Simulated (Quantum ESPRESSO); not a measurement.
# HfPbO3 (Pm-3m) in Quantum ESPRESSO: further runs

The runs below take HfPbO3 through phonons, with PBEsol, PBE.

Everything below comes from runs of Quantum ESPRESSO 7.5. Logs are shortened: lines on timing, memory, paths and dates and some standing lists are left out, and cuts for length are marked.

**1. The structure**

It takes space group Pm-3m (No. 221, cubic). Conventional cell: a = 4.155 Å, b = 4.155 Å, c = 4.155 Å, α = 90.00°, β = 90.00°, γ = 90.00°. Pb (site symmetry m-3m) is surrounded by 12 O at 2.94 Å. Hf (site symmetry m-3m) is surrounded by 6 O at 2.08 Å. O (site symmetry 4/mmm) is surrounded by 2 Hf at 2.08 Å.

The cell comes from a database or a generator and needn't be the stable form of this composition.

**2. Phonons, PBEsol**

Contents of pw.in:

```
&CONTROL
  calculation = 'scf'
  prefix = 'pwscf'
  outdir = './tmp'
  pseudo_dir = './pseudo'
  tprnfor = .true.
  tstress = .true.
  disk_io = 'low'
/
&SYSTEM
  ibrav = 0
  nat = 5
  ntyp = 3
  ecutwfc = 45
  ecutrho = 360
  nbnd = 31
  occupations = 'smearing'
  smearing = 'fd'
  degauss = 0.00367493
/
&ELECTRONS
  conv_thr = 1d-09
  electron_maxstep = 120
  mixing_beta = 0.5
/
ATOMIC_SPECIES
Pb   207.2000 pb_pbesol_v1.uspp.F.UPF
Hf   178.4900 hf_pbesol_v1.uspp.F.UPF
O     15.9990 o_pbesol_v1.2.uspp.F.UPF
CELL_PARAMETERS angstrom
   4.1554810000    0.0000000000    0.0000000000
   0.0000000000    4.1554810000    0.0000000000
   0.0000000000    0.0000000000    4.1554810000
ATOMIC_POSITIONS crystal
Pb     0.0000000000    0.0000000000    0.0000000000
Hf     0.5000000000    0.5000000000    0.5000000000
O      0.5000000000    0.5000000000    0.0000000000
O      0.5000000000    0.0000000000    0.5000000000
O      0.0000000000    0.5000000000    0.5000000000
K_POINTS automatic
4 4 4 1 1 1
```

Contents of relax.in:

```
&CONTROL
  calculation = 'vc-relax'
  prefix = 'pwscf'
  outdir = './tmp'
  pseudo_dir = './pseudo'
  tprnfor = .true.
  tstress = .true.
  disk_io = 'low'
  nstep = 40
  forc_conv_thr = 0.0001
  etot_conv_thr = 1d-06
/
&SYSTEM
  ibrav = 0
  nat = 5
  ntyp = 3
  ecutwfc = 45
  ecutrho = 360
  nbnd = 31
  occupations = 'smearing'
  smearing = 'fd'
  degauss = 0.00367493
/
&ELECTRONS
  conv_thr = 1d-09
  electron_maxstep = 120
  mixing_beta = 0.5
/
&IONS
  ion_dynamics = 'bfgs'
/
&CELL
  cell_dynamics = 'bfgs'
  press = 0
  press_conv_thr = 0.2
/
ATOMIC_SPECIES
Pb   207.2000 pb_pbesol_v1.uspp.F.UPF
Hf   178.4900 hf_pbesol_v1.uspp.F.UPF
O     15.9990 o_pbesol_v1.2.uspp.F.UPF
CELL_PARAMETERS angstrom
   4.1554810000    0.0000000000    0.0000000000
   0.0000000000    4.1554810000    0.0000000000
   0.0000000000    0.0000000000    4.1554810000
ATOMIC_POSITIONS crystal
Pb     0.0000000000    0.0000000000    0.0000000000
Hf     0.5000000000    0.5000000000    0.5000000000
O      0.5000000000    0.5000000000    0.0000000000
O      0.5000000000    0.0000000000    0.5000000000
O      0.0000000000    0.5000000000    0.5000000000
K_POINTS automatic
4 4 4 1 1 1
```

Contents of scf2.in:

```
&CONTROL
  calculation = 'scf'
  prefix = 'pwscf'
  outdir = './tmp'
  pseudo_dir = './pseudo'
  tprnfor = .true.
  tstress = .true.
  disk_io = 'low'
/
&SYSTEM
  ibrav = 0
  nat = 5
  ntyp = 3
  ecutwfc = 45
  ecutrho = 360
  nbnd = 31
  occupations = 'fixed'
/
&ELECTRONS
  conv_thr = 1d-13
  electron_maxstep = 120
  mixing_beta = 0.5
  startingpot = 'file'
  startingwfc = 'file'
/
ATOMIC_SPECIES
Pb   207.2000 pb_pbesol_v1.uspp.F.UPF
Hf   178.4900 hf_pbesol_v1.uspp.F.UPF
O     15.9990 o_pbesol_v1.2.uspp.F.UPF
CELL_PARAMETERS angstrom
   4.1115127715    0.0000000000    0.0000000000
   0.0000000000    4.1115127715    0.0000000000
   0.0000000000    0.0000000000    4.1115127715
ATOMIC_POSITIONS crystal
Pb     0.0000000000    0.0000000000    0.0000000000
Hf     0.5000000000    0.5000000000    0.5000000000
O      0.5000000000    0.5000000000    0.0000000000
O      0.5000000000    0.0000000000    0.5000000000
O      0.0000000000    0.5000000000    0.5000000000
K_POINTS automatic
4 4 4 1 1 1
```

Contents of ph.in:

```
phonons of HfPbO3
&INPUTPH
  prefix = 'pwscf'
  outdir = './tmp'
  tr2_ph = 1d-18
  fildyn = 'dyn'
  niter_ph = 90
  alpha_mix(1) = 0.7
  epsil = .true.
/
0.0000000000 0.0000000000 0.0000000000
```

Contents of dynmat.in:

```
&INPUT
  fildyn = 'dyn'
  asr = 'crystal'
  lperm = .true.
  filout = 'dynmat.disp'
  fileig = 'dynmat.eig'
/
```

Contents of dynmat_lo.in:

```
&INPUT
  fildyn = 'dyn'
  asr = 'crystal'
  filout = 'dynmat_lo.disp'
  fileig = 'dynmat_lo.eig'
  q(1) = 0
  q(2) = 0
  q(3) = 1
/
```

Potentials or basis: GBRV 1.5 PBEsol.

Command:

```
OMP_NUM_THREADS=1 pw.x -in pw.in > pw.out
OMP_NUM_THREADS=1 pw.x -in relax.in > relax.out
OMP_NUM_THREADS=1 pw.x -in scf2.in > scf2.out
OMP_NUM_THREADS=1 ph.x -in ph.in > ph.out
OMP_NUM_THREADS=1 dynmat.x -in dynmat.in > dynmat.out
OMP_NUM_THREADS=1 dynmat.x -in dynmat_lo.in > dynmat_lo.out
```

pw.out:

```text
This program is part of the open-source Quantum ESPRESSO suite
     for quantum simulation of materials; please cite
[... 9 lines left out ...]
     --------------------
     sticks:   dense  smooth     PW     G-vecs:    dense   smooth      PW
     Sum        1765     885    253                55803    19837    3071

     Using Slab Decomposition

     bravais-lattice index     =            0
     lattice parameter (alat)  =       7.8527  a.u.
     unit-cell volume          =     484.2398 (a.u.)^3
     number of atoms/cell      =            5
     number of atomic types    =            3
     number of electrons       =        44.00
     number of Kohn-Sham states=           31
     kinetic-energy cutoff     =      45.0000  Ry
     charge density cutoff     =     360.0000  Ry
     scf convergence threshold =      1.0E-09
     mixing beta               =       0.5000
     number of iterations used =            8  plain     mixing
     Exchange-correlation= SLA  PW   PSX  PSC
                           (   1   4  10   8   0   0   0)

     celldm(1)=   7.852721  celldm(2)=   0.000000  celldm(3)=   0.000000
     celldm(4)=   0.000000  celldm(5)=   0.000000  celldm(6)=   0.000000

     crystal axes: (cart. coord. in units of alat)
               a(1) = (   1.000000   0.000000   0.000000 )
               a(2) = (   0.000000   1.000000   0.000000 )
               a(3) = (   0.000000   0.000000   1.000000 )

     reciprocal axes: (cart. coord. in units 2 pi/alat)
               b(1) = (  1.000000  0.000000  0.000000 )
               b(2) = (  0.000000  1.000000  0.000000 )
               b(3) = (  0.000000  0.000000  1.000000 )

     PseudoPot. # 1 for Pb read from file:
     pb_pbesol_v1.uspp.F.UPF
     Pseudo is Ultrasoft + core correction, Zval = 14.0
     Generated by new atomic code, or converted to UPF format
     Using radial grid of  899 points,  6 beta functions with:
                l(1) =   0
                l(2) =   0
                l(3) =   1
                l(4) =   1
                l(5) =   2
                l(6) =   2
     Q(r) pseudized with  6 coefficients,  rinner =    1.000   1.000   1.000
                                                       1.000   1.000

     PseudoPot. # 2 for Hf read from file:
     hf_pbesol_v1.uspp.F.UPF
     Pseudo is Ultrasoft + core correction, Zval = 12.0
     Generated by new atomic code, or converted to UPF format
     Using radial grid of  921 points,  8 beta functions with:
                l(1) =   0
                l(2) =   0
                l(3) =   0
                l(4) =   1
                l(5) =   1
                l(6) =   2
                l(7) =   2
                l(8) =   3
     Q(r) pseudized with  6 coefficients,  rinner =    1.200   1.200   1.200
                                                       1.200   1.200   1.200
                                                       1.200

     PseudoPot. # 3 for O  read from file:
     o_pbesol_v1.2.uspp.F.UPF
     Pseudo is Ultrasoft + core correction, Zval =  6.0
     Generated by new atomic code, or converted to UPF format
     Using radial grid of  737 points,  5 beta functions with:
                l(1) =   0
                l(2) =   0
                l(3) =   1
                l(4) =   1
                l(5) =   2
     Q(r) pseudized with  8 coefficients,  rinner =    0.900   0.900   0.900
                                                       0.900   0.900

     atomic species   valence    mass     pseudopotential
     Pb               14.00   207.20000     Pb( 1.00)
     Hf               12.00   178.49000     Hf( 1.00)
     O                 6.00    15.99900     O ( 1.00)

     48 Sym. Ops., with inversion, found

   Cartesian axes

     site n.     atom                  positions (alat units)
         1        Pb     tau(   1) = (   0.0000000   0.0000000   0.0000000  )
         2        Hf     tau(   2) = (   0.5000000   0.5000000   0.5000000  )
         3        O      tau(   3) = (   0.5000000   0.5000000   0.0000000  )
         4        O      tau(   4) = (   0.5000000   0.0000000   0.5000000  )
         5        O      tau(   5) = (   0.0000000   0.5000000   0.5000000  )

     number of k points=     4  Fermi-Dirac smearing, width (Ry)=  0.0037
                       cart. coord. in units 2pi/alat
        k(    1) = (   0.1250000   0.1250000   0.1250000), wk =   0.2500000
        k(    2) = (   0.1250000   0.1250000   0.3750000), wk =   0.7500000
        k(    3) = (   0.1250000   0.3750000   0.3750000), wk =   0.7500000
        k(    4) = (   0.3750000   0.3750000   0.3750000), wk =   0.2500000

     Dense  grid:    55803 G-vectors     FFT dimensions: (  48,  48,  48)

     Smooth grid:    19837 G-vectors     FFT dimensions: (  36,  36,  36)

     Check: negative core charge=   -0.000004

     Initial potential from superposition of free atoms

     starting charge      41.9979, renormalised to      44.0000

     negative rho (up, down):  1.331E-01 0.000E+00
     Starting wfcs are   34 randomized atomic wfcs

     Self-consistent Calculation

     iteration #  1     ecut=    45.00 Ry     beta= 0.50
     Davidson diagonalization with overlap
     ethr =  1.00E-02,  avg # of iterations =  3.5

     negative rho (up, down):  1.294E-01 0.000E+00
[... 28 lines left out ...]
     total energy              =    -419.61041398 Ry
     estimated scf accuracy    <       0.00132191 Ry

     iteration #  5     ecut=    45.00 Ry     beta= 0.50
     Davidson diagonalization with overlap
     c_bands:  1 eigenvalues not converged
     ethr =  3.00E-06,  avg # of iterations = 15.8

     negative rho (up, down):  1.339E-01 0.000E+00

     total energy              =    -419.61055955 Ry
     estimated scf accuracy    <       0.00006967 Ry
[... 37 lines left out ...]
     iteration # 10     ecut=    45.00 Ry     beta= 0.50
     Davidson diagonalization with overlap
     ethr =  5.40E-12,  avg # of iterations =  3.2

     negative rho (up, down):  1.340E-01 0.000E+00

     End of self-consistent calculation

          k = 0.1250 0.1250 0.1250 (  2454 PWs)   bands (ev):

   -50.2377 -19.0563 -19.0555 -19.0555  -7.1513  -6.5805  -6.5805  -6.0691
    -6.0691  -6.0601  -5.8956  -5.8956   2.9992   6.8329   6.8329   7.2138
     8.1477   8.1477   8.7189   8.7224   8.7224   8.7232  13.9073  14.3811
    14.3811  15.0183  15.3913  15.3913  18.7595  18.8581  18.8582
[... 17 lines left out ...]
   -50.2368 -19.1436 -19.1431 -19.1431  -6.4340  -6.3689  -6.3689  -6.0449
    -6.0449  -5.6085  -5.5331  -5.5331   2.9127   5.3876   5.3876   5.5839
     6.1010   6.1010   6.5256   9.3259   9.3259   9.4044  13.8953  15.0088
    15.0088  16.9433  16.9433  16.9697  18.7642  20.9323  20.9323

     the Fermi energy is    10.8996 ev

!    total energy              =    -419.61057630 Ry
     estimated scf accuracy    <          9.1E-11 Ry
     smearing contrib. (-TS)   =      -0.00000000 Ry
     internal energy E=F+TS    =    -419.61057630 Ry

     The total energy is F=E-TS. E is the sum of the following terms:
     one-electron contribution =     -67.16181751 Ry
     hartree contribution      =      62.40817764 Ry
     xc contribution           =    -159.98757158 Ry
     ewald contribution        =    -254.86936485 Ry

     convergence has been achieved in  10 iterations

     negative rho (up, down):  1.340E-01 0.000E+00

     Forces acting on atoms (cartesian axes, Ry/au):

     atom    1 type  1   force =     0.00000000    0.00000000    0.00000000
     atom    2 type  2   force =     0.00000000    0.00000000    0.00000000
     atom    3 type  3   force =     0.00000000    0.00000000    0.00000000
     atom    4 type  3   force =     0.00000000    0.00000000    0.00000000
     atom    5 type  3   force =     0.00000000    0.00000000    0.00000000

     Total force =     0.000000     Total SCF correction =     0.000000

     Computing stress (Cartesian axis) and pressure

     negative rho (up, down):  1.340E-01 0.000E+00
          total   stress  (Ry/bohr**3)                   (kbar)     P=      -53.41
  -0.00036308   0.00000000   0.00000000          -53.41        0.00        0.00
   0.00000000  -0.00036308   0.00000000            0.00      -53.41        0.00
   0.00000000   0.00000000  -0.00036308            0.00        0.00      -53.41

=------------------------------------------------------------------------------=
   JOB DONE.
=------------------------------------------------------------------------------=
```

Run time: 17 min. Hardware: 1 thread of AMD EPYC 7R43 (Zen 3), shared host; peak memory 0.43 GiB.

What came out:

```yaml
Free_energy: -5709.1288 eV
Relaxed_volume: 13.90 Å³/atom
Relaxed_cell: a = 4.112 Å, b = 4.112 Å, c = 4.112 Å, α = 90.00°, β = 90.00°, γ = 90.00°
Space_group_after_relaxing_to_0.05_Å: Pm-3m (No. 221)
Pressure_after_relaxing: 0.0 GPa
Electronic_dielectric_tensor_diagonal: 6.62
Born_charges_mean_of_the_diagonal: Pb +3.94; Hf +5.65; O -3.16 e
Highest_phonon_frequency_at_Γ_LO-TO_splitting_left_out: 581 cm⁻¹
Most_unstable_mode: 111i cm⁻¹
```

The path:
```
step  energy change (eV)  largest force (eV/Å)  pressure (GPa)  volume (Å³)
   1              0.0000                0.0000           -5.34        71.76
   2             -0.0379                0.0000           -0.81        69.82
   3             -0.0387                0.0000            0.05        69.48
   4             -0.0387                0.0000            0.00        69.50
```

Final structure:
```yaml
crystal:
  lattice:
    - [4.11151, 0.00000, 0.00000]
    - [0.00000, 4.11151, 0.00000]
    - [0.00000, 0.00000, 4.11151]
  atoms:
    - { symbol: Pb, position: [0.00000, 0.00000, 0.00000] }
    - { symbol: Hf, position: [0.50000, 0.50000, 0.50000] }
    - { symbol: O, position: [0.50000, 0.50000, 0.00000] }
    - { symbol: O, position: [0.50000, 0.00000, 0.50000] }
    - { symbol: O, position: [0.00000, 0.50000, 0.50000] }
```

Levels at points of the mesh, in eV from the valence-band top:
| k point | band 20 | band 21 | band 22 | band 23 | band 24 | band 25 |
| --- | --- | --- | --- | --- | --- | --- |
| (0.12, 0.12, 0.12) | -0.67 | -0.67 | -0.65 | 4.65 | 5.11 | 5.11 |

Phonon frequencies in cm⁻¹ (negative: imaginary):
```csv
q point,frequencies
"(0.000, 0.000, 0.000)",-111 -111 -111 -11 -11 -11 127 127 127 154 154 154 581 581 581
```

Electronic dielectric tensor:
```
6.62 0.00 0.00
0.00 6.62 0.00
0.00 0.00 6.62
```

Born effective charge tensors (e):
atom 1, Pb
```
3.94 0.00 0.00
0.00 3.94 0.00
0.00 0.00 3.94
```
atom 2, Hf
```
5.65 0.00 0.00
0.00 5.65 0.00
0.00 0.00 5.65
```
atom 3, O
```
-2.50  0.00  0.00
 0.00 -2.50  0.00
 0.00  0.00 -4.49
```
atom 4, O
```
-2.50  0.00  0.00
 0.00 -4.49  0.00
 0.00  0.00 -2.50
```
atom 5, O
```
-4.49  0.00  0.00
 0.00 -2.50  0.00
 0.00  0.00 -2.50
```

Optical modes at Γ, degenerate ones joined, polar ones without the macroscopic field:
| cm⁻¹ | components | symmetry | active in | IR intensity, summed ((D/Å)²/amu) |
| --- | --- | --- | --- | --- |
| 112i | 3 | T1u | IR | 60.38 |
| 127 | 3 | T2u | silent | 0.00 |
| 154 | 3 | T1u | IR | 42.25 |
| 580 | 3 | T1u | IR | 57.71 |

Zone-centre frequencies without and with the macroscopic field along z (cm⁻¹):
|  | optical modes in rising order |
| --- | --- |
| without | 112i 112i 112i 127 127 127 154 154 154 580 580 580 |
| with the field | 112i 112i 78 127 127 127 154 154 343 580 580 687 |

Caveat: the mesh is thin for the dielectric tensor, Born charges and intensities, which usually come out too large; some modes are imaginary; the Born charges break their sum rule by 0.11 e, a sign of too thin a mesh.

(Continued in part 2 of 2.)
